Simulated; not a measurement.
## N₂ on several surfaces: where does it stick?

Plane-wave DFT, PBE+D3(BJ), scalar-relativistic PAW potentials, cutoff 420 eV, no spin-orbit coupling; no spin polarisation. One N₂ on the relaxed slab of each surface, relaxed from 2 to 3 starts; the lowest end is kept. E_ads counts from the clean slab and the free molecule, negative is bound, no zero-point or thermal terms.

```tsv
surface	area per molecule (Å²)	slab thickness (Å)
ZnS (P6_3mc)(100), top plane ZnS	47	4.4
Ru (P6_3/mmc)(001), top plane Ru	25	6.4
SnO₂ (P4_2/mnm)(110), top plane O	44	6.0
```

Question: Order the surfaces by binding, and say what becomes of the molecule.

Answer:
```tsv
surface	E_ads (eV)	ends as	lowest atom over the slab (Å)
Ru (P6_3/mmc)(001), top plane Ru	-0.81	one piece	1.97
SnO₂ (P4_2/mnm)(110), top plane O	-0.32	one piece	1.30
ZnS (P6_3mc)(100), top plane ZnS	-0.17	one piece	2.02
```

Question: What does that mean for selective growth or etching at 400 K?

Answer: Where it stays in one piece the residence time is τ = 10⁻¹³ s × exp(−E_ads/k_BT): Ru (P6_3/mmc)(001), top plane Ru 10^-3 s, SnO₂ (P4_2/mnm)(110), top plane O 10^-9 s, ZnS (P6_3mc)(100), top plane ZnS 10^-11 s. The spread of 0.64 eV between the strongest and the weakest surface is 19 k_BT, which favours Ru (P6_3/mmc)(001), top plane Ru. Selectivity in a process also hangs on barriers, coverage, defects and the groups that really cover the surface; few starts were tried, so lower ends can exist.

Slabs are thin, meshes coarse (errors of a tenth or two of an eV), and their faces ideal or simply closed, not reconstructed as in a reactor.

Cost: about 170 core-minutes for the runs cited, on Arm Neoverse V2, Intel Xeon Platinum 8488C (Sapphire Rapids) (shared hosts).